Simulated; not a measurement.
A relaxation computed with an electronic-structure code, from input to last step.

```yaml
crystal:
  lattice:
    - [4.6142996795, 0.0, 0.0]
    - [-2.3071498397, 3.9961007431, 0.0]
    - [0.0, 0.0, 10.1268146998]
  atoms:
    - { symbol: Hg, position: [0.6512493676, 0.6512493676, 0.0] }
    - { symbol: Hg, position: [0.3487506324, 0.0, 0.6666666667] }
    - { symbol: Hg, position: [0.0, 0.3487506324, 0.3333333333] }
    - { symbol: Te, position: [0.5435685535, 0.5435685535, 0.5] }
    - { symbol: Te, position: [0.4564314465, 0.0, 0.1666666667] }
    - { symbol: Te, position: [0.0, 0.4564314465, 0.8333333333] }
basis:
  ecutwfc: 420
kpoints:
  mp_grid: { grid: [12, 12, 4] }
hamiltonian:
  xc: pbe
  dispersion: d3bj
scf:
  occupations: { method: gaussian, width: 0.02 }
output:
  forces: true
  stress: true
  eigenvalues: true
relax:
  adjacent_minimum: "off"
  f_tol: 0.008
  max_steps: 40
  cell: { stress_tol: 0.015, fix: [a, b, gamma] }
```

```bash
dft run input.yaml --threads 1 --pin off --max-ram 2560MiB --backend cpu --events-out ev --progress --plain --runs-dir out
```

Theory: DFT PBE+D3(BJ), scalar-relativistic, plane waves, PAW.

Of 5 frames 4 are shown, positions in Å and forces in eV/Å; the SCF threshold varies from step to step. Steps run on the plane waves of an earlier cell, with a Pulay correction in the pressure. The basis is chosen afresh for the last frame, the zero of the energies, and at times for earlier ones too; energy and pressure step there, also at an unchanged geometry.

```xyz
6
Lattice="4.6143 0.0000 0.0000 -2.3072 3.9961 0.0000 0.0000 0.0000 10.1268" Properties=species:S:1:pos:R:3:forces:R:3 pbc="T T T" step=1 free_energy_over_end_meV_per_atom=1.52 pressure_GPa=-1.14
Hg    1.5025    2.6025    0.0000   -0.0006   -0.0010    0.0000
Hg    1.6092    0.0000    6.7512    0.0011    0.0000    0.0000
Hg   -0.8046    1.3936    3.3756   -0.0006    0.0010    0.0000
Te    1.2541    2.1722    5.0634   -0.0737   -0.1276    0.0000
Te    2.1061    0.0000    1.6878    0.1473    0.0000    0.0000
Te   -1.0531    1.8239    8.4390   -0.0737    0.1276    0.0000
6
Lattice="4.6143 0.0000 0.0000 -2.3072 3.9961 0.0000 0.0000 0.0000 10.0434" Properties=species:S:1:pos:R:3:forces:R:3 pbc="T T T" step=2 free_energy_over_end_meV_per_atom=0.43 pressure_GPa=-0.14
Hg    1.4994    2.5970    0.0000    0.0049    0.0085    0.0000
Hg    1.6156    0.0000    6.6956   -0.0098    0.0000    0.0000
Hg   -0.8078    1.3991    3.3478    0.0049   -0.0085    0.0000
Te    1.2315    2.1330    5.0217    0.0457    0.0791    0.0000
Te    2.1514    0.0000    1.6739   -0.0913    0.0000    0.0000
Te   -1.0757    1.8631    8.3695    0.0457   -0.0791    0.0000
6
Lattice="4.6143 0.0000 0.0000 -2.3072 3.9961 0.0000 0.0000 0.0000 10.0619" Properties=species:S:1:pos:R:3:forces:R:3 pbc="T T T" step=3 free_energy_over_end_meV_per_atom=-0.04 pressure_GPa=-0.49
Hg    1.5019    2.6014    0.0000    0.0021    0.0036    0.0000
Hg    1.6104    0.0000    6.7079   -0.0041    0.0000    0.0000
Hg   -0.8052    1.3947    3.3540    0.0021   -0.0036    0.0000
Te    1.2409    2.1493    5.0309   -0.0027   -0.0047    0.0000
Te    2.1325    0.0000    1.6770    0.0054    0.0000    0.0000
Te   -1.0663    1.8468    8.3849   -0.0027    0.0047    0.0000
6
Lattice="4.6143 0.0000 0.0000 -2.3072 3.9961 0.0000 0.0000 0.0000 10.0622" Properties=species:S:1:pos:R:3:forces:R:3 pbc="T T T" step=5 free_energy_over_end_meV_per_atom=0.00 pressure_GPa=-0.48
Hg    1.5034    2.6040    0.0000    0.0010    0.0017    0.0000
Hg    1.6075    0.0000    6.7081   -0.0020    0.0000    0.0000
Hg   -0.8037    1.3921    3.3541    0.0010   -0.0017    0.0000
Te    1.2406    2.1488    5.0311   -0.0018   -0.0032    0.0000
Te    2.1331    0.0000    1.6770    0.0036    0.0000    0.0000
Te   -1.0665    1.8473    8.3851   -0.0018    0.0032    0.0000
```

The run took 5.8 min on 1 thread of Intel(R) Xeon(R) Processor @ 2.70GHz (shared host), peak memory 0.84 GiB.

Spin–orbit coupling is left out, which can shift energies with elements as heavy as these.